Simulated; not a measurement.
A run of the program is set up as follows.

The input input.yaml:

```yaml
crystal:
  lattice:
    - [2.842, 0.0, 0.0]
    - [0.0, 2.842, 0.0]
    - [0.0, 0.0, 3.809]
  atoms:
    - { symbol: Rh, position: [0.5, 0.5, 0.5] }
    - { symbol: Nb, position: [0.0, 0.0, 0.0] }
hamiltonian:
  xc: pbesol
  pseudopotentials: { kind: paw }
kpoints:
  mp_grid: { grid: [9, 9, 7] }
scf:
  occupations: { method: fermi_dirac, width: 0.05 }
output:
  forces: true
  stress: true
  eigenvalues: true
  write_density: true
  write_potential: true
  elf: true
  volumetric_format: npy
relax:
  f_tol: 0.01
  max_steps: 40
  cell: { stress_tol: 0.05, p_target: 30.0 }
```

Potentials or basis: built-in PAW.

Run with:

```console
$ dft run input.yaml --threads 2 --pin off --max-ram 5632MiB --backend cpu --events-out ev --progress --plain --runs-dir out
```

(1) Estimate the relaxed cell.

(2) Estimate the band gap on the k mesh.

(3) Estimate the space group after relaxing (to 0.05 Å).

## Answers

(1) a = 2.722 Å, b = 2.722 Å, c = 3.738 Å, α = 90.00°, β = 90.00°, γ = 90.00°.

(2) none (metal or under the smearing width).

(3) P4/mmm (No. 123).

The PBEsol cell relaxation behind this (2 atoms in its input) took 7.4 s of wall time on 2 threads of Arm Neoverse V1, with a peak memory of 0.33 GiB. The host was shared, and the program was a development build.
